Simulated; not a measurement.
Input, command and steps of a relaxation.

```yaml
crystal:
  lattice:
    - [3.6827924489, 0.0, 0.0]
    - [0.0, 7.5794503021, 0.0]
    - [0.0, 0.0, 4.0362061142]
  atoms:
    - { symbol: Ti, position: [0.0, 0.5, 0.0507385915] }
    - { symbol: Ti, position: [0.5, 0.5, 0.550690674] }
    - { symbol: Ti, position: [0.5, 0.0, 0.5507836386] }
    - { symbol: Ti, position: [0.0, 0.0, 0.0507731716] }
    - { symbol: Si, position: [0.0, 0.7500034894, 0.5507407696] }
    - { symbol: Si, position: [0.0, 0.2499965106, 0.5507407696] }
    - { symbol: Si, position: [0.5, 0.2499904266, 0.0507661925] }
    - { symbol: Si, position: [0.5, 0.7500095734, 0.0507661925] }
basis:
  ecutwfc: 420
kpoints:
  mp_grid: { grid: [10, 6, 10] }
hamiltonian:
  xc: pbesol
scf:
  occupations: { method: gaussian, width: 0.1 }
output:
  forces: true
  stress: true
  eigenvalues: true
relax:
  adjacent_minimum: "off"
  f_tol: 0.005
  max_steps: 80
  cell: { stress_tol: 0.05 }
```

```bash
dft run input.yaml --threads 2 --pin off --max-ram 5120MiB --backend cpu --events-out ev --progress --plain --runs-dir out
```

Method: DFT PBEsol, scalar-relativistic, plane waves, PAW.

Of 7 frames 6 are shown, positions in Å and forces in eV/Å; the SCF threshold varies from step to step. Steps run on the plane waves of an earlier cell, with a Pulay correction in the pressure. The basis is chosen afresh for the last frame, the zero of the energies, and at times for earlier ones too; energy and pressure step there, also at an unchanged geometry. The mark taken_back stands on steps that the optimiser undid.

```xyz
8
Lattice="3.6828 0.0000 0.0000 0.0000 7.5794 0.0000 0.0000 0.0000 4.0362" Properties=species:S:1:pos:R:3:forces:R:3 pbc="T T T" step=1 free_energy_over_end_meV_per_atom=2.51 pressure_GPa=-0.04
Ti    0.0000    3.7897    0.2048    0.0000    0.0000   -0.0015
Ti    1.8414    3.7897    2.2227    0.0000    0.0000    0.0022
Ti    1.8414    0.0000    2.2231    0.0000    0.0000   -0.0004
Ti    0.0000    0.0000    0.2049    0.0000    0.0000   -0.0002
Si    0.0000    5.6846    2.2229    0.0000   -0.0003    0.0004
Si    0.0000    1.8948    2.2229    0.0000    0.0003    0.0004
Si    1.8414    1.8948    0.2049    0.0000    0.0009   -0.0005
Si    1.8414    5.6847    0.2049    0.0000   -0.0009   -0.0005
8
Lattice="3.6515 0.0000 0.0000 0.0000 7.6025 0.0000 0.0000 0.0000 4.0609" Properties=species:S:1:pos:R:3:forces:R:3 pbc="T T T" step=2 free_energy_over_end_meV_per_atom=1.34 pressure_GPa=-0.08
Ti    0.0000    3.8013    0.2060    0.0000    0.0000    0.0007
Ti    1.8258    3.8013    2.2365    0.0000    0.0000   -0.0003
Ti    1.8258    0.0000    2.2366    0.0000    0.0000   -0.0002
Ti    0.0000    0.0000    0.2061    0.0000    0.0000    0.0000
Si    0.0000    5.7019    2.2365    0.0000    0.0001    0.0001
Si    0.0000    1.9006    2.2365    0.0000   -0.0001    0.0001
Si    1.8258    1.9006    0.2061    0.0000   -0.0001   -0.0001
Si    1.8258    5.7019    0.2061    0.0000    0.0001   -0.0001
8
Lattice="3.5506 0.0000 0.0000 0.0000 7.5458 0.0000 0.0000 0.0000 4.1549" Properties=species:S:1:pos:R:3:forces:R:3 pbc="T T T" step=3 free_energy_over_end_meV_per_atom=2.41 pressure_GPa=2.61 taken_back
Ti    0.0000    3.7729    0.2109    0.0000    0.0000    0.0003
Ti    1.7753    3.7729    2.2884    0.0000    0.0000   -0.0005
Ti    1.7753    0.0000    2.2882    0.0000    0.0000    0.0007
Ti    0.0000    0.0000    0.2109    0.0000    0.0000   -0.0005
Si    0.0000    5.6597    2.2883    0.0000   -0.0037    0.0001
Si    0.0000    1.8861    2.2883    0.0000    0.0037    0.0001
Si    1.7753    1.8859    0.2109    0.0000    0.0064   -0.0001
Si    1.7753    5.6599    0.2109    0.0000   -0.0064   -0.0001
8
Lattice="3.6138 0.0000 0.0000 0.0000 7.6038 0.0000 0.0000 0.0000 4.1148" Properties=species:S:1:pos:R:3:forces:R:3 pbc="T T T" step=4 free_energy_over_end_meV_per_atom=0.25 pressure_GPa=-0.25
Ti    0.0000    3.8019    0.2088    0.0000    0.0000   -0.0003
Ti    1.8069    3.8019    2.2662    0.0000    0.0000    0.0004
Ti    1.8069    0.0000    2.2663    0.0000    0.0000    0.0001
Ti    0.0000    0.0000    0.2088    0.0000    0.0000   -0.0001
Si    0.0000    5.7027    2.2662    0.0000    0.0013    0.0001
Si    0.0000    1.9011    2.2662    0.0000   -0.0013    0.0001
Si    1.8069    1.9011    0.2089    0.0000   -0.0018   -0.0002
Si    1.8069    5.7027    0.2089    0.0000    0.0018   -0.0002
8
Lattice="3.5926 0.0000 0.0000 0.0000 7.5719 0.0000 0.0000 0.0000 4.1472" Properties=species:S:1:pos:R:3:forces:R:3 pbc="T T T" step=5 free_energy_over_end_meV_per_atom=0.09 pressure_GPa=0.37
Ti    0.0000    3.7860    0.2104    0.0000    0.0000    0.0018
Ti    1.7963    3.7860    2.2842    0.0000    0.0000   -0.0019
Ti    1.7963    0.0000    2.2841    0.0000    0.0000   -0.0004
Ti    0.0000    0.0000    0.2104    0.0000    0.0000    0.0005
Si    0.0000    5.6793    2.2841    0.0000   -0.0042   -0.0003
Si    0.0000    1.8926    2.2841    0.0000    0.0042   -0.0003
Si    1.7963    1.8926    0.2105    0.0000    0.0043    0.0003
Si    1.7963    5.6793    0.2105    0.0000   -0.0043    0.0003
8
Lattice="3.6008 0.0000 0.0000 0.0000 7.5786 0.0000 0.0000 0.0000 4.1429" Properties=species:S:1:pos:R:3:forces:R:3 pbc="T T T" step=7 free_energy_over_end_meV_per_atom=0.00 pressure_GPa=0.00
Ti    0.0000    3.7893    0.2103    0.0000    0.0000   -0.0005
Ti    1.8004    3.7893    2.2817    0.0000    0.0000    0.0005
Ti    1.8004    0.0000    2.2817    0.0000    0.0000    0.0003
Ti    0.0000    0.0000    0.2103    0.0000    0.0000   -0.0003
Si    0.0000    5.6839    2.2817    0.0000    0.0001    0.0001
Si    0.0000    1.8946    2.2817    0.0000   -0.0001    0.0001
Si    1.8004    1.8946    0.2103    0.0000    0.0000   -0.0001
Si    1.8004    5.6839    0.2103    0.0000    0.0000   -0.0001
```

It took 110 s on 2 threads of Intel(R) Xeon(R) 6975P-C (Granite Rapids), on a shared host, peak memory 0.79 GiB.